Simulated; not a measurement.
**Ca2CuO3 (Immm): equation of state**

One table from this session's results is given with a row withheld; the runs are named, their logs left out.

Program: an electronic-structure code. Level of theory: DFT PBE, scalar-relativistic, plane waves, PAW. These are calculated values, not measurements.

3 further runs of the same task are left out: 3 that didn't finish. Runs told in other sessions of the task aren't counted.

## The starting structure

Symmetry: Immm, No. 71, orthorhombic system. Conventional cell: a = 3.290 Å, b = 3.830 Å, c = 12.171 Å, α = 90.00°, β = 90.00°, γ = 90.00°. Ca (site symmetry mm2) has 7 O at 2.32 to 2.53 Å in its first shell of neighbours. Cu (site symmetry mmm) has 4 O at 1.92 to 1.95 Å in its first shell of neighbours. Around O (site symmetry mm2) lie 1 Cu at 1.95 Å and 5 Ca at 2.32 to 2.53 Å. O (site symmetry mmm) has 2 Cu at 1.92 Å and 4 Ca at 2.45 Å in its first shell of neighbours.

As a file:

```cif
data_structure
_symmetry_space_group_name_H-M 'P 1'
_symmetry_Int_Tables_number 1
_cell_length_a 6.5886
_cell_length_b 6.5886
_cell_length_c 6.5886
_cell_angle_alpha 151.085
_cell_angle_beta 146.202
_cell_angle_gamma 45.062
_cell_volume 76.69
loop_
_atom_site_label
_atom_site_type_symbol
_atom_site_fract_x
_atom_site_fract_y
_atom_site_fract_z
_atom_site_occupancy
Ca1 Ca 0.85090 0.35090 0.50000 1
Ca2 Ca 0.14910 0.64910 0.50000 1
Cu1 Cu 0.50000 0.00000 0.50000 1
O1 O 0.66061 0.16061 0.50000 1
O2 O 0.33939 0.83939 0.50000 1
O3 O 0.00000 0.00000 0.00000 1
```

An earlier run at PBE left this cell at 12.781 Å³/atom and 0.00 GPa (12×12×12 mesh).

Volume factors to run: 0.980, 1.020, 0.960, 1.040.

Set-up of the first run:

Contents of input.yaml:

```yaml
crystal:
  lattice:
    - [-1.633876176, 1.9023322904, 6.0448776887]
    - [1.633876176, -1.9023322904, 6.0448776887]
    - [1.633876176, 1.9023322904, -6.0448776887]
  atoms:
    - { symbol: Ca, position: [0.8508977131, 0.3508977131, 0.5] }
    - { symbol: Ca, position: [0.1491022869, 0.6491022869, 0.5] }
    - { symbol: Cu, position: [0.5, 0.0, 0.5], spin: 0.05 }
    - { symbol: O, position: [0.6606056168, 0.1606056168, 0.5] }
    - { symbol: O, position: [0.3393943832, 0.8393943832, 0.5] }
    - { symbol: O, position: [0.0, 0.0, 0.0] }
basis:
  ecutwfc: 420
  ecutrho_ratio: 4
kpoints:
  mp_grid: { grid: [12, 12, 12] }
hamiltonian:
  xc: pbe
scf:
  occupations: { method: gaussian, width: 0.05 }
output:
  forces: true
  stress: true
  eigenvalues: true
  populations: true
magnetization:
  spin_polarized: true
relax:
  f_tol: 0.01
  max_steps: 40
  cell: { stress_tol: 0.1, fix: [volume] }
```

The run is started by

```sh
$ dft run input.yaml --threads 4 --pin off --max-ram 7168MiB --backend cpu --events-out ev --progress --plain --runs-dir out
```

Steps of the session up to this table: Scaling the volume by 0.980; Volume × 1.020; Scaling the volume by 0.960; Volume × 1.040.

One table of the session follows, with a row left open; its other results are not shown here.

It belongs to the step «Energy and pressure against volume». 

| volume (Å³/atom) | energy (meV/atom) | pressure (GPa) |
| --- | --- | --- |
| 12.270 | 7.27 | 4.74 |
| 12.526 | ? | ? |
| 12.781 | 0.00 | 0.00 |
| 13.037 | 1.65 | -2.03 |
| 13.293 | 6.33 | -3.84 |

**Question.** Estimate the row for volume (Å³/atom) = 12.526.

Worked estimate for «energy (meV/atom)». A straight line through the neighbours (12.270, 7.27) and (12.781, 0.00) gives 7.27 + (0.00 − 7.27) × (12.526 − 12.270) / (12.781 − 12.270) = 3.63; a parabola fitted to 3 rows on both sides gives 1.87.

As computed: energy (meV/atom): 1.75; pressure (GPa): 2.25. In «energy (meV/atom)» the line misses by +1.88 and the parabola by +0.12.

Caveats from the session: Warnings in the runs' records: seeded moment not kept, stability check not made.

Cost: 5 of the runs behind this (inputs of 6 atoms) took 1.8 to 3.2 min of wall time each (median 2.1 min), on 4 threads of Arm Neoverse V2. The hosts were shared, so the times are rough. The program was a development build.
